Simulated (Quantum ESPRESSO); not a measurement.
## CrBr2: single point with PBE

Crystal: CrBr2.

```
Cr Br
1.0
     4.10375   -2.15290    0.04515
     3.77602    1.48268    0.03126
    -0.69877    0.04052    6.30111
Cr Br
1 2
Direct
  0.95365 0.97857 0.95772
  0.67919 0.60419 0.24201
  0.36716 0.41724 0.80028
```

The cell comes from a database or a generator and needn't be the stable form of this composition.

| Item | Value |
| --- | --- |
| Program | Quantum ESPRESSO 7.5 |
| Task | single point |
| Functional | PBE |
| Potentials or basis | SSSP 1.3 efficiency PBE |
| Cutoff | 748 eV |
| Density cutoff | 5987 eV |
| k mesh | 8 × 9 × 4 |
| Occupations | fermi-dirac, width 0.05 eV |
| Spin | collinear spin, ferromagnetic start |
| Starting moments | [3.0, 0.0, 0.0] μB |

```json
{
  "Pressure": "12.5 GPa",
  "Largest force": "8.613 eV/Å",
  "Net moment": "4.00 μB per cell",
  "Absolute moment": "4.12 μB per cell",
  "Site moments": "Cr +2.91; Br +0.00, +0.02 μB",
  "Valence electrons inside the program's atomic spheres": "Cr 11.20; Br 3.11, 3.22"
}
```

Forces in eV/Å, atoms in the order of the input:
```
Cr   2.584  4.595  6.811
Br  -0.048  0.072 -0.442
Br  -2.536 -4.667 -6.369
```

Stress tensor (GPa, compression positive):
```
 1.35  2.22  4.35
 2.22 26.33  8.50
 4.35  8.50  9.90
```

Levels at points of the mesh, in eV from the Fermi level:
Spin up:
```csv
k point,band 12,band 13,band 14,band 15,band 16,band 17,band 18,band 19,band 20,band 21
"(0.00, 0.00, 0.00)",-1.69,-1.30,-0.99,-0.69,-0.07,1.44,3.17,4.13,6.22,8.31
"(0.00, 0.00, -0.50)",-1.71,-1.35,-0.96,-0.65,-0.25,1.45,4.04,4.79,5.99,7.15
"(-0.50, 0.00, 0.00)",-2.38,-1.63,-1.38,-0.90,-0.02,0.04,4.58,4.86,6.71,7.19
"(-0.50, 0.00, -0.50)",-2.33,-1.60,-1.38,-0.83,-0.09,0.03,4.26,4.38,7.12,7.73
```
Spin down:
```
             k point  band 10  band 11  band 12  band 13  band 14  band 15
  (0.00, 0.00, 0.00)    -2.60    -2.06    -1.42     1.43     1.67     2.25
 (0.00, 0.00, -0.50)    -3.15    -2.11    -1.48     1.60     1.73     2.15
 (-0.50, 0.00, 0.00)    -3.67    -2.69    -2.06     1.23     1.72     1.88
(-0.50, 0.00, -0.50)    -3.44    -2.61    -2.00     1.26     1.66     1.85
```

Wall time 16 min on 1 thread of Intel(R) Xeon(R) Platinum 8259CL CPU @ 2.50GHz (Skylake/Cascade Lake), on a shared host, peak memory 0.82 GiB.

Caveat: forces of over 1 eV/Å show positions far from the minimum, so gaps and moduli don't describe the material at rest.
